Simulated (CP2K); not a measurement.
# ZnGeAs2 (I-42d) in CP2K: notebook

Aim: see how the results for ZnGeAs2 move with the level of theory and the settings. Levels: PBEsol, LDA. Tasks: band structure.

Everything below comes from runs of CP2K 2026.2. Logs are shortened: lines on timing, memory, paths and dates and some standing lists are left out, and cuts for length are marked.

**Experimental background.**

A printed reference work, textbook reports, for a bulk crystal of ZnGeAs2 at 300 K: band gap 1.15 eV.

The runs below are set against these values where they give the same quantity.

### Step 1. The crystal as given

Symmetry: I-42d, No. 122, tetragonal system. The conventional cell has a = 5.670 Å, b = 5.670 Å, c = 11.150 Å, α = 90.00°, β = 90.00°, γ = 90.00°. As (site symmetry 2) has 2 Ge at 2.40 Å and 2 Zn at 2.49 Å as nearest neighbours. Ge (site symmetry -4) is surrounded by 4 As at 2.40 Å. Zn (site symmetry -4) has 4 As at 2.49 Å as nearest neighbours.

### Step 2. Band structure, PBEsol

zngeas2_bands.inp

```
&GLOBAL
  PROJECT zngeas2_bands
  RUN_TYPE ENERGY_FORCE
  PRINT_LEVEL LOW
&END GLOBAL
&FORCE_EVAL
  METHOD QS
  STRESS_TENSOR ANALYTICAL
  &DFT
    BASIS_SET_FILE_NAME BASIS_MOLOPT_UZH
    POTENTIAL_FILE_NAME POTENTIAL_UZH
    &MGRID
      CUTOFF 450
      REL_CUTOFF 60
      NGRIDS 5
    &END MGRID
    &QS
      METHOD GPW
      EPS_DEFAULT 1.0E-10
    &END QS
    &KPOINTS
      SCHEME MONKHORST-PACK 7 7 7
      GAMMA_CENTERED T
      SYMMETRY T
      SYMMETRY_BACKEND SPGLIB
    &END KPOINTS
    &SCF
      SCF_GUESS ATOMIC
      EPS_SCF 1.0E-6
      MAX_SCF 100
      ADDED_MOS 22
      CHOLESKY OFF
      EPS_EIGVAL 1.0E-7
      &DIAGONALIZATION ON
        ALGORITHM STANDARD
      &END DIAGONALIZATION
      &MIXING ON
        METHOD BROYDEN_MIXING
        ALPHA 0.4
        BETA 1.5
        NBUFFER 8
      &END MIXING
      &SMEAR ON
        METHOD FERMI_DIRAC
        ELECTRONIC_TEMPERATURE [K] 116.045
      &END SMEAR
    &END SCF
    &XC
      &XC_FUNCTIONAL
        &GGA_X_PBE_SOL
        &END GGA_X_PBE_SOL
        &GGA_C_PBE_SOL
        &END GGA_C_PBE_SOL
      &END XC_FUNCTIONAL
    &END XC
    &PRINT
      &KPOINTS ON
      &END KPOINTS
      &MULLIKEN ON
      &END MULLIKEN
      &MO ON
        ENERGIES T
        OCCUPATION_NUMBERS T
        &EACH
          QS_SCF 0
        &END EACH
        ADD_LAST NUMERIC
      &END MO
      &LOWDIN ON
      &END LOWDIN
      &HIRSHFELD ON
        SHAPE_FUNCTION DENSITY
      &END HIRSHFELD
      &BAND_STRUCTURE
        FILE_NAME bands.bs
        ADDED_MOS 6
        &KPOINT_SET
          UNITS B_VECTOR
          NPOINTS 10
          SPECIAL_POINT GAMMA 0.00000000 0.00000000 0.00000000
          SPECIAL_POINT X 0.50000000 -0.50000000 0.00000000
          SPECIAL_POINT Y 0.50000000 -0.50000000 0.12929639
          SPECIAL_POINT S 0.31464819 -0.31464819 0.31464819
          SPECIAL_POINT GAMMA 0.00000000 0.00000000 0.00000000
          SPECIAL_POINT Z 0.50000000 0.50000000 -0.50000000
          SPECIAL_POINT S1 0.68535181 0.31464819 -0.31464819
          SPECIAL_POINT N 0.50000000 0.00000000 0.00000000
          SPECIAL_POINT P 0.75000000 -0.25000000 -0.25000000
          SPECIAL_POINT Y1 0.87070361 0.12929639 -0.50000000
          SPECIAL_POINT Z 0.50000000 0.50000000 -0.50000000
        &END KPOINT_SET
        &KPOINT_SET
          UNITS B_VECTOR
          NPOINTS 10
          SPECIAL_POINT X 0.50000000 -0.50000000 0.00000000
          SPECIAL_POINT P 0.75000000 -0.25000000 -0.25000000
        &END KPOINT_SET
      &END BAND_STRUCTURE
    &END PRINT
  &END DFT
  &SUBSYS
    &CELL
      ABC 6.8669552933 6.8669552933 6.8669552933
      ALPHA_BETA_GAMMA 131.2324250495 131.2324250490 71.4440636461
      PERIODIC XYZ
    &END CELL
    &COORD
      SCALED
      As  0.1390000000 0.6250000000 0.0140000000
      As  0.8750000000 0.8610000000 0.4860000000
      As  0.6110000000 0.1250000000 0.9860000000
      As  0.3750000000 0.3890000000 0.5140000000
      Ge  0.2500000000 0.7500000000 0.5000000000
      Ge  0.5000000000 0.5000000000 0.0000000000
      Zn  0.7500000000 0.2500000000 0.5000000000
      Zn  0.0000000000 0.0000000000 0.0000000000
    &END COORD
    &KIND As
      BASIS_SET TZVP-MOLOPT-PBE-GTH-q5
      POTENTIAL GTH-PBE-q5
    &END KIND
    &KIND Ge
      BASIS_SET TZVP-MOLOPT-PBE-GTH-q4
      POTENTIAL GTH-PBE-q4
    &END KIND
    &KIND Zn
      BASIS_SET TZVP-MOLOPT-PBE-GTH-q12
      POTENTIAL GTH-PBE-q12
    &END KIND
    &PRINT
      &ATOMIC_COORDINATES ON
      &END ATOMIC_COORDINATES
      &CELL ON
      &END CELL
    &END PRINT
  &END SUBSYS
  &PRINT
    &FORCES ON
    &END FORCES
    &STRESS_TENSOR ON
    &END STRESS_TENSOR
  &END PRINT
&END FORCE_EVAL
```

Potentials or basis: POTENTIAL_UZH As GTH-PBE-q5, Ge GTH-PBE-q4, Zn GTH-PBE-q12; TZVP-MOLOPT-PBE-GTH basis.

On the command line:

```sh
$ OMP_NUM_THREADS=1 mpirun -n 3 cp2k.psmp -i zngeas2_bands.inp -o zngeas2_bands.out
```

zngeas2_bands.out:

```text

 CP2K| version string:                                       CP2K version 2026.2
 CP2K| Input file name                                         zngeas2_bands.inp

 GLOBAL| Force Environment number                                              1
 GLOBAL| Basis set file name                                    BASIS_MOLOPT_UZH
 GLOBAL| Potential file name                                       POTENTIAL_UZH
 GLOBAL| MM Potential file name                                     MM_POTENTIAL
 GLOBAL| Coordinate file name                                      __STD_INPUT__
 GLOBAL| Method name                                                        CP2K
 GLOBAL| Project name                                              zngeas2_bands
 GLOBAL| Run type                                                   ENERGY_FORCE
 GLOBAL| FFT library                                                       FFTW3
 GLOBAL| Diagonalization library                                       ScaLAPACK
 GLOBAL| Cholesky decomposition library                                ScaLAPACK
 GLOBAL| DGEMM library                                                      BLAS
 GLOBAL| Direct generalized diagonalization requested                          F
 GLOBAL| Matrix multiplication library                                 ScaLAPACK
 GLOBAL| Global print level                                                  LOW
 GLOBAL| Total number of message passing processes                             3
 GLOBAL| Number of threads for this process                                    1
 GLOBAL| CPU model name                                                  UNKNOWN

 CELL| Volume [angstrom^3]:                                           179.230117
 CELL| Vector a [angstrom]:       6.867     0.000     0.000   |a| =     6.866955
 CELL| Vector b [angstrom]:       2.185     6.510     0.000   |b| =     6.866955
 CELL| Vector c [angstrom]:      -4.526    -3.255     4.009   |c| =     6.866955
 CELL| Angle (b,c), alpha [degree]:                                   131.232425
 CELL| Angle (a,c), beta  [degree]:                                   131.232425
 CELL| Angle (a,b), gamma [degree]:                                    71.444064
 CELL| Numerically orthorhombic:                                              NO
 CELL| Periodicity                                                           XYZ

 CELL_REF| Volume [angstrom^3]:                                       179.230117
 CELL_REF| Vector a [angstrom     6.867     0.000     0.000   |a| =     6.866955
 CELL_REF| Vector b [angstrom     2.185     6.510     0.000   |b| =     6.866955
 CELL_REF| Vector c [angstrom    -4.526    -3.255     4.009   |c| =     6.866955
 CELL_REF| Angle (b,c), alpha [degree]:                               131.232425
 CELL_REF| Angle (a,c), beta  [degree]:                               131.232425
 CELL_REF| Angle (a,b), gamma [degree]:                                71.444064
 CELL_REF| Numerically orthorhombic:                                          NO
 CELL_REF| Periodicity                                                       XYZ
[... 9 lines left out ...]
 TOTAL NUMBERS AND MAXIMUM NUMBERS

  Total number of            - Atomic kinds:                                   3
                             - Atoms:                                          8
                             - Shell sets:                                     8
                             - Shells:                                        62
                             - Primitive Cartesian functions:                 36
                             - Cartesian basis functions:                    188
                             - Spherical basis functions:                    170

  Maximum angular momentum of the orbital basis functions:                     3

 MODULE QUICKSTEP: ATOMIC COORDINATES IN ANGSTROM

   Atom Kind Element         X             Y             Z       Z(eff)     Mass
      1    1 As   33      2.256937      4.023159      0.056130   5.0000  74.9216
      2    1 As   33      5.690415      4.023159      1.948518   5.0000  74.9216
      3    1 As   33      0.006120     -2.395667      3.953165   5.0000  74.9216
      4    1 As   33      1.098757      0.859315      2.060778   5.0000  74.9216
      5    2 Ge   32      1.092637      3.254983      2.004648   4.0000  72.6400
      6    2 Ge   32      4.526114      3.254983      0.000000   4.0000  72.6400
      7    3 Zn   30      3.433478     -0.000000      2.004648  12.0000  65.3800
      8    3 Zn   30      0.000000      0.000000      0.000000  12.0000  65.3800

 SCF PARAMETERS         Density guess:                                    ATOMIC
                        --------------------------------------------------------
                        max_scf:                                             100
[... 123 lines left out ...]

 MO| EIGENVALUES AND OCCUPATION NUMBERS FOR K POINT 1
 MO|
 MO|  Index      Eigenvalue [a.u.]        Eigenvalue [eV]             Occupation
 MO|      1              -0.310581              -8.451338               2.000000
 MO|      2              -0.294360              -8.009954               2.000000
 MO|      3              -0.245681              -6.685328               2.000000
 MO|      4              -0.245479              -6.679829               2.000000
 MO|      5              -0.138489              -3.768465               2.000000
 MO|      6              -0.126520              -3.442772               2.000000
[... 755 lines left out ...]
 MO|     47               0.545012              14.830521               0.000000
 MO|     48               0.575124              15.649921               0.000000
 MO| Sum:                                                              52.000000
 MO| E(Fermi):            0.159925 a.u.          4.351767 eV
 MO| Band gap:            0.104505 a.u.          2.843717 eV

 [... the levels of further k-points ...]

 !-----------------------------------------------------------------------------!
                     Mulliken Population Analysis

 #  Atom  Element  Kind  Atomic population                           Net charge
       1     As       1          4.979300                              0.020700
       2     As       1          4.979303                              0.020697
       3     As       1          4.979311                              0.020689
       4     As       1          4.979308                              0.020692
       5     Ge       2          4.141485                             -0.141485
       6     Ge       2          4.141491                             -0.141491
       7     Zn       3         11.899895                              0.100105
       8     Zn       3         11.899907                              0.100093
 # Total charge                             52.000000                  0.000000

 !-----------------------------------------------------------------------------!

 !-----------------------------------------------------------------------------!
                           Hirshfeld Charges

  #Atom  Element  Kind  Ref Charge     Population                    Net charge
      1       As     1       5.000          5.108                        -0.108
      2       As     1       5.000          5.108                        -0.108
      3       As     1       5.000          5.108                        -0.108
      4       As     1       5.000          5.108                        -0.108
      5       Ge     2       4.000          3.941                         0.059
      6       Ge     2       4.000          3.941                         0.059
      7       Zn     3      12.000         11.843                         0.157
      8       Zn     3      12.000         11.843                         0.157

  Total Charge                                                           -0.000
 !-----------------------------------------------------------------------------!

 LOWDIN POPULATION ANALYSIS

 #  Atom  Element  Kind  Atomic population                           Net charge
       1     As       1          4.228061                              0.771939
       2     As       1          4.237889                              0.762111
       3     As       1          4.235105                              0.764895
       4     As       1          4.229517                              0.770483
       5     Ge       2          3.586163                              0.413837
       6     Ge       2          3.587016                              0.412984
       7     Zn       3         13.948751                             -1.948751
       8     Zn       3         13.947497                             -1.947497
 # Total charge                             52.000000                  0.000000

 KPOINTS| Band Structure Calculation
 KPOINTS| Number of k-point sets                                               2
 KPOINTS| Number of added MOs/bands                                            6
 KPOINTS| Number of k-points in set    1                                     101
 KPOINTS| In units of b-vector [2pi/Bohr]
 KPOINTS| Special point     1       GAMMA     0.000000     0.000000     0.000000
 KPOINTS| Special point     2           X     0.500000    -0.500000     0.000000
 KPOINTS| Special point     3           Y     0.500000    -0.500000     0.129296
 KPOINTS| Special point     4           S     0.314648    -0.314648     0.314648
 KPOINTS| Special point     5       GAMMA     0.000000     0.000000     0.000000
 KPOINTS| Special point     6           Z     0.500000     0.500000    -0.500000
 KPOINTS| Special point     7          S1     0.685352     0.314648    -0.314648
 KPOINTS| Special point     8           N     0.500000     0.000000     0.000000
 KPOINTS| Special point     9           P     0.750000    -0.250000    -0.250000
 KPOINTS| Special point    10          Y1     0.870704     0.129296    -0.500000
 KPOINTS| Special point    11           Z     0.500000     0.500000    -0.500000
 KPOINTS| Number of k-points in set    2                                      11
 KPOINTS| In units of b-vector [2pi/Bohr]
 KPOINTS| Special point     1           X     0.500000    -0.500000     0.000000
 KPOINTS| Special point     2           P     0.750000    -0.250000    -0.250000

 ENERGY| Total FORCE_EVAL ( QS ) energy [hartree]           -153.913329326485837

 FORCES| Atomic forces [hartree/bohr]
 FORCES|   Atom     x               y               z               |f|
 FORCES|      1 -8.65655379E-03  1.20436121E-02 -1.48305782E-02   2.09745218E-02
 FORCES|      2 -8.66463386E-03  1.20394946E-02  1.48214159E-02   2.09690172E-02
 FORCES|      3  8.65588433E-03 -1.20451821E-02  1.48222051E-02   2.09692277E-02
 FORCES|      4  8.66263529E-03 -1.20399876E-02 -1.48300572E-02   2.09745834E-02
 FORCES|      5  5.22014070E-06 -3.68290026E-06  1.52156357E-06   6.56725049E-06
 FORCES|      6 -1.91935740E-06  6.16858252E-06  1.30425332E-06   6.59063121E-06
 FORCES|      7  1.87985315E-05  4.22882024E-06  4.01131180E-05   4.45008982E-05
 FORCES|      8  7.20386425E-06  1.26145550E-05  2.56941307E-05   2.95162838E-05
 FORCES| Sum     2.66351414E-05  1.72661107E-05  5.16186664E-05
 FORCES| Total atomic force                                       6.05973272E-05

 STRESS| Analytical stress tensor [bar]
 STRESS|                        x                   y                   z
 STRESS|      x        2.60773488168E+04  -1.01109171439E+03  -2.47266211895E+02
 STRESS|      y       -1.01109171439E+03   2.67551852512E+04  -1.77881662937E+02
 STRESS|      z       -2.47266211895E+02  -1.77881662937E+02   2.74299124351E+04
 STRESS| 1/3 Trace                                             2.67541488344E+04
 STRESS| Determinant                                           1.91073761276E+13

 STRESS| Eigenvectors and eigenvalues of the analytical stress tensor [bar]
 STRESS|                        1                   2                   3
 STRESS| Eigenvalues   2.53061956390E+04   2.74736011176E+04   2.74826497465E+04
 STRESS|      x           0.803510787973     -0.114081631590     -0.584256617373
 STRESS|      y           0.578111808755     -0.084536551650      0.811566576451
 STRESS|      z           0.141975878897      0.989868149184      0.001974092844
```

Run time: 76 s. Hardware: 3 MPI ranks of Arm Neoverse V1, shared host.

Results:

- Free energy: -4188.1947 eV
- Pressure: 2.7 GPa
- Largest force: 1.079 eV/Å
- Band gap on the k mesh: 0.26 eV, direct
- Band gap along the path: 0.26 eV, direct
- Mulliken charges: As +0.02; Ge -0.14; Zn +0.10 e
- Hirshfeld charges: As -0.11; Ge +0.06; Zn +0.16 e

Forces on the atoms (eV/Å):
```
As  -0.445  0.619 -0.763
As  -0.446  0.619  0.762
As   0.445 -0.619  0.762
As   0.445 -0.619 -0.763
Ge   0.000  0.000  0.000
Ge   0.000  0.000  0.000
Zn   0.001  0.000  0.002
Zn   0.000  0.001  0.001
```

Levels at the corners of the path, in eV from the valence-band top:
```csv
point,band 24,band 25,band 26,band 27,band 28,band 29
Γ,-0.08,-0.08,0.00,0.26,1.16,1.54
X,-1.16,-0.71,-0.71,0.71,0.71,2.61
Y,-1.28,-1.10,-1.10,1.16,1.16,3.21
S,-2.07,-1.19,-0.77,1.26,2.21,2.28
Γ,-0.08,-0.08,0.00,0.26,1.16,1.54
Z,-1.96,-1.24,-1.24,1.19,1.19,1.30
S1,-2.07,-1.19,-0.77,1.26,2.21,2.28
N,-1.84,-1.57,-0.93,2.09,2.27,2.65
P,-1.14,-1.08,-1.08,1.57,1.57,2.20
Y1,-1.28,-1.10,-1.10,1.16,1.16,3.21
Z,-1.96,-1.24,-1.24,1.19,1.19,1.30
X,-1.16,-0.71,-0.71,0.71,0.71,2.61
P,-1.14,-1.08,-1.08,1.57,1.57,2.20
```

Caveat: Mulliken charges move with the basis; the potentials were made for another functional, which shifts forces and pressure; the basis of atomic orbitals isn't converged, which shifts pressures, moduli and gaps.

(Part 1 of 2 ends here.)
